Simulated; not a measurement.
## What DFT gives for LiAlSe2

```
Se Al Li
1.0
     6.88344    0.00000    0.00000
     0.00000    8.33927    0.00000
     0.00000    0.00000    6.58158
Se Al Li
8 4 4
Direct
  0.06370 0.11520 0.63370
  0.93630 0.88480 0.13370
  0.43630 0.61520 0.13370
  0.56370 0.38480 0.63370
  0.40600 0.13710 0.11310
  0.59400 0.86290 0.61310
  0.09400 0.63710 0.61310
  0.90600 0.36290 0.11310
  0.07350 0.12560 0.00000
  0.92650 0.87440 0.50000
  0.42650 0.62560 0.50000
  0.57350 0.37440 0.00000
  0.08490 0.61880 0.00300
  0.91510 0.38120 0.50300
  0.41510 0.11880 0.50300
  0.58490 0.88120 0.00300
```

Level: r2SCAN, no spin polarisation; 500 eV; 4×3×4 Γ-centred mesh; fermi-dirac occupations (width 0.1 eV); the program, fixed geometry.

Electronic structure: The gap on the k mesh is 3.73 eV; the mesh may miss the band edges, so the true gap of this level can be smaller.
Forces: The largest is on Se5 (and as large on other atoms): 0.10 eV/Å, components (-0.03, 0.09, -0.04). It makes 46° with the line to a nearest neighbour, Al12 at 2.41 Å, pointing towards it.
Band edges: Within 0.7 eV of the edges, the states project mainly on Se p (95 %) below the gap and on Al p (29 %), Al s (27 %) and Se p (18 %) above it.
Stress: The pressure is -0.7 GPa (compression positive), so with the atoms held at these fractions the cell would first shrink.

Origin: a database entry at a rescaled volume. Caveats: an odd or shifted mesh can miss the band edges, so this level's true gap may be smaller.

The run behind this (16 atoms in its input) took 4.8 min on one thread (processor not recorded). The program was a development build.
